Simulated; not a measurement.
SnSe2O6: ¹¹⁹Sn Mössbauer parameters

Cell: a computed structure from the Materials Project (it need not be an observed phase), atoms as given.

Space group Pa-3 (No. 205); a = 8.2342 Å.

```
site  Wyckoff  site symmetry       x       y       z
  Sn       4a           .-3.  0.5000  0.5000  0.0000
  Se       8c            .3.  0.8329  0.1671  0.6671
   O      24d              1  0.2446  0.4653  0.4667
```

One atom of each set is listed.

Computed with an electronic-structure code: DFT, r2SCAN, plane waves and PAW, scalar-relativistic, 500 eV cutoff, Γ-centred 3×3×3 k-points, Fermi–Dirac smearing 0.02 eV.

Isomer shifts (against SnO₂) follow from the electron density at the nucleus, δ = α(ρ − ρ₀), with α = 0.093 mm s⁻¹ a₀³ and ρ₀ = 183072.84 a₀⁻³ from a line fitted to 8 measured compounds at this level of theory (rms miss 0.14 mm/s). ΔE_Q = ½eQV_zz(1 + η²/3)^½ with Q = -0.132 b for the 23.9 keV state.

Task: Where do the absorption lines lie?

Result: Sn (4 atoms a cell): δ = -0.03, |ΔE_Q| = 0.09 mm/s, a doublet too narrow to resolve, seen as one line at -0.03 mm/s.

Without spin–orbit coupling (the program notes it for Sn) the gradients can shift by some per cent, and by up to a factor of two, as the program warns. With these PAW files V_zz is typically within 2 to 3 % of all-electron values, but misses above 10 % occur on Sn.

The run took 3 min of wall time (3 min of CPU time) and 2.1 GiB at its peak, on 1 thread of Arm Neoverse N1 (aarch64; 8 cores open to the job, memory cap 3.0 GiB, no GPU), a shared host with a load of 0.7 a core.
